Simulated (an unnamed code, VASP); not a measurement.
**GaP in VASP and in the unnamed code**

```
Ga P
1.0
     3.83793    0.00000    0.00000
    -1.91897    3.32375    0.00000
     0.00000    0.00000    6.32960
Ga P
2 2
Direct
  0.66667 0.33333 0.50015
  0.33333 0.66667 0.00015
  0.66667 0.33333 0.87385
  0.33333 0.66667 0.37385
```

Alike in both runs: functional PBE; dispersion D3(BJ); k mesh 9 × 9 × 4; occupations gaussian, width 0.02 eV; no spin polarisation.

The unnamed code relaxed the structure, and its values are those at the end. VASP's run is a single point on that final structure, the one shown.

|  | VASP | unnamed code |
| --- | --- | --- |
| version | VASP 6.6.1 | unnamed code |
| potentials or method | VASP PAW PBE potentials, release 64 (Ga_d, P) | scalar-relativistic, plane waves, PAW |
| plane-wave cutoff (eV) | 520 | 420 |
| valence electrons in the cell | 36 | 36 |

```csv
,VASP,unnamed code,unnamed code less VASP
gap on the k mesh at the Fermi level (eV),1.38,1.38,+0.001
least direct gap on the mesh (eV),1.38,1.38,+0.001
pressure (GPa),0.0,0.0,+0.03
```

With one functional, cell and mesh, what is left measures potentials, basis and numerics.

Caveats: an odd mesh through Γ misses points on the zone boundary, where band edges often lie.

Cost of the runs:

- unnamed code: 8.3 s of wall time on 2 threads of an AMD EPYC 9R45 (Zen 5), started by `dft run input.yaml --threads 2 --pin off --max-ram 5120MiB --backend cpu --events-out ev --progress --plain --runs-dir out`.

Each run was timed once on a host shared with other jobs, which can slow it. The unnamed code's time covers its whole relaxation, of 5 steps. The unnamed code was a development build.
